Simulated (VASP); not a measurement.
# SiC: X-ray absorption by the Bethe-Salpeter equation

SiC, F-43m (no. 216), 2 atoms in the cell. PBE, X-ray absorption, Bethe-Salpeter equation; PAW potentials Si_GW, C_GW (PBE set).

| ANTIRES | LADDER | LHARTREE | Onset on the program's own scale (eV) | Main peak above the onset (eV) |
|---|---|---|---|---|
| 0 | .False. | .False. | 108.2 | 18.7 |
| 0 | .False. | default | 108.2 | 18.9 |
| 0 | default | default | 106.5 | 18.8 |
| 2 | default | default | 106.4 | 18.8 |

## Input of the first row

INCAR.step1:
```
SYSTEM = SiC
ALGO     = Normal         ! electronic algorithm
EDIFF    = 1E-8           ! SCF threshold, eV
ENCUT    = 450            ! plane-wave cutoff, eV
GGA      = PE             ! functional
ISMEAR   = 0              ! smearing method
LASPH    = .True.         ! aspherical terms in the spheres
LCHARG   = .False.        ! write CHGCAR
LWAVE    = .True.         ! write WAVECAR
PREC     = Normal         ! precision mode
SIGMA    = 0.01           ! smearing width, eV
```

INCAR.step2, as INCAR.step1 but for:
```
- ALGO = Normal
+ ALGO = Exact
+ ISTART = 1
+ LOPTICS = .True.
+ NBANDS = 64
+ NELM = 1
```

INCAR.step3, as INCAR.step2 but for:
```
- ALGO = Exact
- LOPTICS = .True.
- NELM = 1
+ ALGO = EVGW0
+ ENCUTGW = 150
+ KPAR = 4
+ NBANDSGW = 24
+ NELMGW = 1
+ NOMEGA = 48
+ PRECFOCK = Fast
```

INCAR.step4, as INCAR.step3 but for:
```
- ALGO = EVGW0
- KPAR = 4
- LWAVE = .True.
- NBANDSGW = 24
- NELMGW = 1
- NOMEGA = 48
+ ALGO = BSE
+ ANTIRES = 0
+ CH_AMPLIFICATION = 1000.0
+ CLL = 1
+ CLN = 2
+ CLNT = 1
+ CSHIFT = 0.3
+ ICORELEVEL = 2
+ LADDER = .False.
+ LHARTREE = .False.
+ LWAVE = .False.
+ NBANDSO = 0
+ NBANDSV = 12
```

KPOINTS:
```
k-points
0
Gamma
  5 5 5
```

POSCAR:
```
SiC
1.0
    0.0000000000      2.1790000000      2.1790000000
    2.1790000000      0.0000000000      2.1790000000
    2.1790000000      2.1790000000      0.0000000000
Si C
1 1
Direct
    0.0000000000      0.0000000000      0.0000000000
    0.7500000000      0.7500000000      0.7500000000
```

Commands (each step's output is kept before the next begins):
```
cat potpaw_PBE.64/Si_GW/POTCAR potpaw_PBE.64/C_GW/POTCAR > POTCAR
cp INCAR.step1 INCAR
mpirun -np 4 vasp_std > vasp.out
cp INCAR.step2 INCAR
mpirun -np 4 vasp_std > vasp.out
cp INCAR.step3 INCAR
mpirun -np 4 vasp_std > vasp.out
cp INCAR.step4 INCAR
mpirun -np 4 vasp_std > vasp.out
```

Changes of the last row against the first:
```
(step 4)
- ANTIRES = 0
- LADDER = False
- LHARTREE = False
+ ANTIRES = 2
```

VASP 6.6.1 took 36 s on 4 cores (Intel Xeon 6975P-C (Granite Rapids)), a shared host.
